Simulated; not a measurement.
Input of a run:

Contents of input.yaml:

```yaml
crystal:
  lattice:
    - [1.3245967099, 0.764756267, 4.2398614195]
    - [-1.3245967099, 0.764756267, 4.2398614195]
    - [0.0, -1.5295125341, 4.2398614195]
  atoms:
    - { symbol: Ir, position: [0.0, 0.0, 0.0], spin: 0.6 }
    - { symbol: Mn, position: [0.5, 0.5, 0.5], spin: 4.0 }
hamiltonian:
  xc: pbesol
  pseudopotentials: { kind: paw }
magnetization:
  spin_polarized: true
kpoints:
  mp_grid: { grid: [12, 12, 12] }
  band_path:
    path:
      - [[0.0, 0.0, 0.0], [0.5, 0.0, 0.0], [0.5, 0.1883562649, -0.1883562649]]
      - [[0.8116437351, 0.5, 0.1883562649], [0.5, 0.5, 0.5], [0.0, 0.0, 0.0], [0.3441781324, 0.0, -0.3441781324]]
      - [[0.6558218676, 0.3441781324, 0.0], [0.5, 0.5, 0.0], [0.6558218676, 0.6558218676, 0.1883562649], [0.5, 0.5, 0.5]]
      - [[0.5, 0.0, 0.0], [0.8116437351, 0.3441781324, 0.3441781324]]
    npoints: 14
scf:
  occupations: { method: fermi_dirac, width: 0.05 }
  n_extra_bands: 6
output:
  forces: true
  stress: true
  eigenvalues: true
  fatbands: true
  write_density: true
  write_potential: true
  elf: true
  volumetric_format: npy
```

Potentials or basis: built-in PAW.

Run with:

```console
$ dft run input.yaml --threads 2 --pin off --max-ram 5632MiB --backend cpu --events-out ev --progress --plain --runs-dir out
```

Task: Estimate the pressure.

Result: -7.8 GPa.

Task: Estimate the band gap on the k mesh.

Result: None (metal or under the smearing width).

Task: What does it give for the absolute moment?

Result: 1.36 μB per cell.

Stress tensor (GPa, compression positive):
```
-7.54  0.00  0.00
 0.00 -7.54  0.00
 0.00  0.00 -8.30
```

Caveat: spin-orbit coupling is left out, which moves the levels of the heavy elements; the PAW data sets come from PBE, with cores solved anew for the run's functional, which leaves a small shift of forces and pressure.

Timing: the PBEsol band structure behind this (2 atoms in its input) took 55 s on 2 threads of Intel Xeon at 2.5 GHz (Skylake/Cascade Lake), with a peak memory of 0.5 GiB. The host was shared, and the program was a development build.
